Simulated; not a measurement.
# In on an Al site in AlN, calculated

All numbers are calculated (PBE, no spin polarisation, no spin-orbit coupling; PAW set soft_2, 420 eV, k-mesh 2×2×2 shifted by half a step), not measured.

The relaxed host crystal (Kohn–Sham gap 4.03 eV):

```cif
data_structure
_symmetry_space_group_name_H-M 'P 1'
_symmetry_Int_Tables_number 1
_cell_length_a 3.1302
_cell_length_b 3.1302
_cell_length_c 5.0180
_cell_angle_alpha 90.000
_cell_angle_beta 90.000
_cell_angle_gamma 120.000
_cell_volume 42.58
loop_
_atom_site_label
_atom_site_type_symbol
_atom_site_fract_x
_atom_site_fract_y
_atom_site_fract_z
_atom_site_occupancy
Al1 Al 0.66667 0.33333 0.49923 1
Al2 Al 0.33333 0.66667 0.99923 1
N1 N 0.66667 0.33333 0.88077 1
N2 N 0.33333 0.66667 0.38077 1
```

Supercell of 64 atoms, rows of the matrix [[-2,-3,1],[2,3,1],[-2,1,-1]] times the cell vectors; In on an Al site at (0.667, 0.333, 0.499) in fractions of the cell above. Atoms are relaxed at the host's cell.

Problem. How does the lattice relax around the defect, and where do the electrons go?

Solution. Distances from the In atom (Å), by shell of the perfect crystal:

```
shell  perfect crystal    relaxed, charge 0
  4 N             1.91  2.11 (2.11 to 2.13)
 6 Al             3.09                 3.15
  1 N             3.10                 3.08
 6 Al             3.13                 3.17
```

```json
{"charge": "0", "gap of the cell on the mesh (eV)": "4.49", "carriers": "none in the bands"}
```

On this mesh the host's own supercell has a gap of 4.77 eV.

Formation energy of the neutral defect: 3.62 eV, taking atoms from and to the elements' standard states (no corrections for gases), so it belongs to those chemical potentials alone.

Relaxed cell at charge 0:

```
AlN In_Al charge 0
1.0
    -1.5651   -8.1325    5.0180
     1.5651    8.1325    5.0180
    -7.8255    2.7108   -5.0180
In Al N
1 31 32
Direct
  0.8328 0.3745 0.7082
  0.5785 0.2482 0.3279
  0.5785 0.5006 0.5803
  0.8333 0.6273 0.9621
  0.3316 0.3739 0.2077
  0.8329 0.8748 0.2081
  0.3330 0.6254 0.4583
  0.8333 0.1212 0.4560
  0.3334 0.8747 0.7087
  0.0860 0.2469 0.8342
  0.5849 0.7498 0.8351
  0.0860 0.5018 0.0891
  0.5849 0.9998 0.0852
  0.0819 0.7492 0.3320
  0.0819 0.9999 0.5827
  0.3330 0.1248 0.9576
  0.1728 0.7563 0.9196
  0.9192 0.6299 0.5393
  0.9165 0.8735 0.7916
  0.1656 0.9993 0.1658
  0.6654 0.7489 0.4155
  0.1656 0.2497 0.4163
  0.6642 0.9934 0.6664
  0.1728 0.5032 0.6665
  0.6642 0.2479 0.9208
  0.4155 0.6239 0.0416
  0.9167 0.1247 0.0419
  0.4163 0.8748 0.2919
  0.9165 0.3749 0.2930
  0.4090 0.1205 0.5385
  0.4163 0.3744 0.7915
  0.6654 0.4999 0.1664
  0.0450 0.5868 0.7082
  0.7733 0.4408 0.3333
  0.7733 0.6900 0.5825
  0.0237 0.8142 0.9581
  0.5222 0.5642 0.2079
  0.0239 0.0655 0.2084
  0.5219 0.8133 0.4565
  0.0237 0.3157 0.4595
  0.5259 0.0675 0.7085
  0.2736 0.4403 0.8331
  0.7748 0.9389 0.8354
  0.2736 0.6905 0.0833
  0.7748 0.1894 0.0859
  0.2712 0.9378 0.3308
  0.2712 0.1904 0.5834
  0.5219 0.3155 0.9587
  0.8590 0.4463 0.9389
  0.5819 0.3082 0.5237
  0.6073 0.5647 0.7913
  0.8560 0.6917 0.1684
  0.3534 0.4407 0.4146
  0.8560 0.9376 0.4143
  0.3628 0.6937 0.6676
  0.8590 0.1701 0.6627
  0.3628 0.9452 0.9192
  0.1064 0.3155 0.0408
  0.6065 0.8145 0.0421
  0.1079 0.5664 0.2955
  0.6073 0.0660 0.2927
  0.1100 0.8195 0.5405
  0.1079 0.0624 0.7915
  0.3534 0.1888 0.1628
```

Caveats: semilocal functionals make gaps too small, which shifts levels too; small supercell, so energies and levels can be off by tenths of an eV; the atoms kept the symmetry of the start, so a distorted state could lie lower.

Run times: 4 of the runs behind this (inputs of 4 to 64 atoms) took 1 to 79 s of wall time each, on 8 threads of Arm Neoverse V1. For example: PBE cell relaxation (4 atoms), 1.8 s; PBE single point (64 atoms), 10 s; PBE relaxation (64 atoms), 79 s. Launch command: `dft run input.yaml --threads 8 --pin off --max-ram 16384MiB --backend cpu --events-out ev --progress --plain --runs-dir out`. The times give a sense of scale, and aren't a controlled comparison. The machines were shared, and the program was a development build.
